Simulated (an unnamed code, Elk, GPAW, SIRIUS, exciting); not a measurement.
Hf: 5 runs at one level of theory

```
Hf
1.0
     0.00000    2.22000    2.22000
     2.22000    0.00000    2.22000
     2.22000    2.22000    0.00000
Hf
1
Direct
  0.00000 0.00000 0.00000
```

This isn't the form of Hf at room conditions, which is hcp.

Alike in all runs: task equation of state; functional PBEsol; k mesh 10 × 10 × 10; occupations fermi-dirac, width 0.05 eV; no spin polarisation; no spin-orbit coupling.

```tsv
program and potentials	plane-wave cutoff (eV)	notes	equilibrium volume (Å³/atom)	bulk modulus (GPa)
SIRIUS, PseudoDojo 0.4.1 PBEsol standard (scalar relativistic)	807	-	21.62	111.4
GPAW, PAW data sets generated for this functional	600	-	21.64	112.1
Elk, all-electron APW+lo, large basis	-	-	21.54	111.6
unnamed code, all-electron LAPW, scalar-relativistic	-	-	21.55	111.3
exciting, all-electron LAPW+lo, shipped species files, valence relativity iora*	-	-	21.52	110.8
```

The equilibrium volume spans 21.52 (exciting, all-electron LAPW+lo, shipped species files, valence relativity iora*) to 21.64 Å³/atom (GPAW, PAW data sets generated for this functional), with all-electron results at 21.52 to 21.55. The bulk modulus spans 110.8 (exciting, all-electron LAPW+lo, shipped species files, valence relativity iora*) to 112.1 GPa (GPAW, PAW data sets generated for this functional), with all-electron results at 110.8 to 111.6. For a metal such a mesh isn't converged, which the comparison doesn't need.

The functional is the same throughout but for its coding, so the spread measures potentials, basis and numerics; runs on potential files found faulty are left out.

The five runs describe nearly the same equation of state for fcc Hf. The small difference in volume has a pattern: SIRIUS and GPAW, at 21.62 and 21.64 Å³/atom, both lie above Elk and the unnamed code, at 21.54 and 21.55 Å³/atom, perhaps because of how the core and semicore states are represented. The bulk modulus shows no such division, as the SIRIUS value falls between those of Elk and the unnamed code. Nor does a larger volume go with a softer lattice here, since GPAW gives the highest value of both. As a curvature, the bulk modulus is more sensitive than the volume to small numerical differences in the energy curve.

The stiffness itself reflects metallic bonding through the partly filled 5d band, in which mainly bonding states are occupied, together with the more diffuse 6s electrons. The filled 4f shell contributes little to bonding directly, but its incomplete screening of the nucleus helps keep the atom compact. How far fcc lies above hcp in energy can't be judged from these curves.

Wall-clock times: PBEsol equation of state in the unnamed code, 33 s on one thread, on AMD EPYC 7R43 (Zen 3) or Arm Neoverse V2. The times give a sense of scale. The hosts were shared, so the times are rough. The unnamed code was a development build.
